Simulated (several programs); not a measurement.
LiCNO (R3m) from semi-empirical methods to plane-wave DFT

A 4-atom cell of LiCNO (R3m) from a materials database, relaxed with r2SCAN in the unnamed code, was computed with several methods. It is trigonal, R3m (No. 160); a = 3.235 Å, c = 14.248 Å in the conventional setting, 10.76 Å³ an atom. Around Li lie 3 N at 2.15 Å and 3 O at 2.27 Å; around C lie 1 N at 1.18 Å and 1 O at 1.21 Å; around N lie 1 C at 1.18 Å and 3 Li at 2.15 Å; around O lie 1 C at 1.21 Å and 3 Li at 2.27 Å. The values are computed, spin-unpolarised, and not measurements.

```cif
data_structure
_symmetry_space_group_name_H-M 'R3m:H'
_symmetry_Int_Tables_number 160
_cell_length_a 3.2354
_cell_length_b 3.2354
_cell_length_c 14.2476
_cell_angle_alpha 90.000
_cell_angle_beta 90.000
_cell_angle_gamma 120.000
_cell_volume 129.16
loop_
_atom_site_label
_atom_site_type_symbol
_atom_site_symmetry_multiplicity
_atom_site_Wyckoff_symbol
_atom_site_fract_x
_atom_site_fract_y
_atom_site_fract_z
_atom_site_occupancy
Li1 Li 3 a 0.00000 0.00000 0.00658 1
C1 C 3 a 0.33333 0.66667 0.16378 1
N1 N 3 a 0.33333 0.66667 0.08074 1
O1 O 3 a 0.33333 0.66667 0.24891 1
```

Gaps and times are for a single point on this cell; volume and bulk modulus come from each method's own relaxation or energy curve at fixed shape, which is too stiff where a cell has free coordinates or axes. Times are rough, from shared hosts (Arm Neoverse N1; Arm Neoverse V1). A double dagger marks a value from a curve with shape and coordinates held. PM6 (MOPAC), PM7 (MOPAC), GFN1-xTB (tblite), GFN2-xTB (tblite) treat a cluster of cells at its zone centre, which samples few k points: where these miss a band edge, the gap comes out too large for that reason alone. Gaps from k meshes are read at a limited set of points (mesh, symmetry points, PBE's band edges), so each method's own least gap may be somewhat smaller. xTB and the PM methods were fitted mostly to molecules, and can miss a solid's gap by electronvolts. Minimal bases can be far off for gaps. Times of the plane-wave ladder aren't listed, since it ran on unlike processors and cards. GLLB-SC's gap includes the derivative discontinuity. G0W0 is at finite bands, cutoff and mesh. d marks a direct gap, i an indirect one (no mark: not told apart), a dash a value that wasn't computed or didn't pass its checks.

```json
{"method": "PBEsol", "kind": "semilocal", "gap (eV)": "–", "own volume (Å³/atom)": "10.77", "bulk modulus (GPa)": "–", "atoms computed": "4", "processor time": "–"}
{"method": "light PBE (260 eV and a coarse mesh)", "kind": "light plane-wave", "gap (eV)": "4.92 i", "own volume (Å³/atom)": "–", "bulk modulus (GPa)": "–", "atoms computed": "4", "processor time": "1.2 s"}
{"method": "PBE/single zeta (GPAW)", "kind": "small basis", "gap (eV)": "6.09 i", "own volume (Å³/atom)": "–", "bulk modulus (GPa)": "–", "atoms computed": "4", "processor time": "–"}
{"method": "PM7 (MOPAC)", "kind": "semi-empirical", "gap (eV)": "10.20", "own volume (Å³/atom)": "–", "bulk modulus (GPa)": "–", "atoms computed": "cluster", "processor time": "–"}
{"method": "PM6 (MOPAC)", "kind": "semi-empirical", "gap (eV)": "11.20", "own volume (Å³/atom)": "–", "bulk modulus (GPa)": "–", "atoms computed": "cluster", "processor time": "–"}
{"method": "GFN1-xTB (tblite)", "kind": "tight binding", "gap (eV)": "4.57", "own volume (Å³/atom)": "10.64‡", "bulk modulus (GPa)": "142‡", "atoms computed": "cluster", "processor time": "–"}
{"method": "PBE", "kind": "semilocal", "gap (eV)": "4.90 i", "own volume (Å³/atom)": "11.38", "bulk modulus (GPa)": "124‡", "atoms computed": "4", "processor time": "–"}
{"method": "GFN2-xTB (tblite)", "kind": "tight binding", "gap (eV)": "2.85", "own volume (Å³/atom)": "10.41‡", "bulk modulus (GPa)": "133‡", "atoms computed": "cluster", "processor time": "–"}
{"method": "LDA", "kind": "semilocal", "gap (eV)": "4.57 i", "own volume (Å³/atom)": "9.94", "bulk modulus (GPa)": "–", "atoms computed": "4", "processor time": "–"}
{"method": "r2SCAN", "kind": "semilocal", "gap (eV)": "5.35 i", "own volume (Å³/atom)": "10.76", "bulk modulus (GPa)": "138‡", "atoms computed": "4", "processor time": "–"}
{"method": "GLLB-SC (GPAW)", "kind": "model potential", "gap (eV)": "7.84", "own volume (Å³/atom)": "–", "bulk modulus (GPa)": "–", "atoms computed": "4", "processor time": "–"}
{"method": "PBE/SZV (CP2K)", "kind": "small basis", "gap (eV)": "5.89 i", "own volume (Å³/atom)": "–", "bulk modulus (GPa)": "–", "atoms computed": "4", "processor time": "–"}
{"method": "PBE/DZVP (CP2K)", "kind": "small basis", "gap (eV)": "4.96 i", "own volume (Å³/atom)": "11.17‡", "bulk modulus (GPa)": "127‡", "atoms computed": "4", "processor time": "–"}
{"method": "LC-ωPBE", "kind": "hybrid", "gap (eV)": "11.95 i", "own volume (Å³/atom)": "–", "bulk modulus (GPa)": "–", "atoms computed": "4", "processor time": "–"}
{"method": "PBE0", "kind": "hybrid", "gap (eV)": "7.09 i", "own volume (Å³/atom)": "–", "bulk modulus (GPa)": "–", "atoms computed": "4", "processor time": "–"}
{"method": "HSE06", "kind": "hybrid", "gap (eV)": "6.33 i", "own volume (Å³/atom)": "11.04", "bulk modulus (GPa)": "–", "atoms computed": "4", "processor time": "–"}
{"method": "r2SCANh", "kind": "hybrid", "gap (eV)": "6.14 i", "own volume (Å³/atom)": "–", "bulk modulus (GPa)": "–", "atoms computed": "4", "processor time": "–"}
{"method": "DDH-PBE0", "kind": "hybrid", "gap (eV)": "8.39 i", "own volume (Å³/atom)": "–", "bulk modulus (GPa)": "–", "atoms computed": "4", "processor time": "–"}
{"method": "G0W0@PBE (140 eV screening cutoff)", "kind": "many-body", "gap (eV)": "7.70", "own volume (Å³/atom)": "–", "bulk modulus (GPa)": "–", "atoms computed": "4", "processor time": "–"}
{"method": "G0W0@LDA (140 eV screening cutoff)", "kind": "many-body", "gap (eV)": "7.58", "own volume (Å³/atom)": "–", "bulk modulus (GPa)": "–", "atoms computed": "4", "processor time": "–"}
{"method": "G0W0@r2SCAN (140 eV screening cutoff)", "kind": "many-body", "gap (eV)": "8.00", "own volume (Å³/atom)": "–", "bulk modulus (GPa)": "–", "atoms computed": "4", "processor time": "–"}
{"method": "G0W0@HSE06 (140 eV screening cutoff)", "kind": "many-body", "gap (eV)": "8.29", "own volume (Å³/atom)": "–", "bulk modulus (GPa)": "–", "atoms computed": "4", "processor time": "–"}
```

Against HSE06 (6.33 eV) and with closed or daggered gaps left aside, the nearest gap at the points sampled is that of r2SCANh (-0.19 eV) and the farthest that of LC-ωPBE (+5.62 eV). HSE06 is only a yardstick of convenience: for gaps this wide it usually falls short of measured ones, so a larger value can be the better one.

Volumes against r2SCAN's: PBEsol +0.1 %, PBE +5.7 %, LDA -7.7 %, HSE06 +2.6 %.
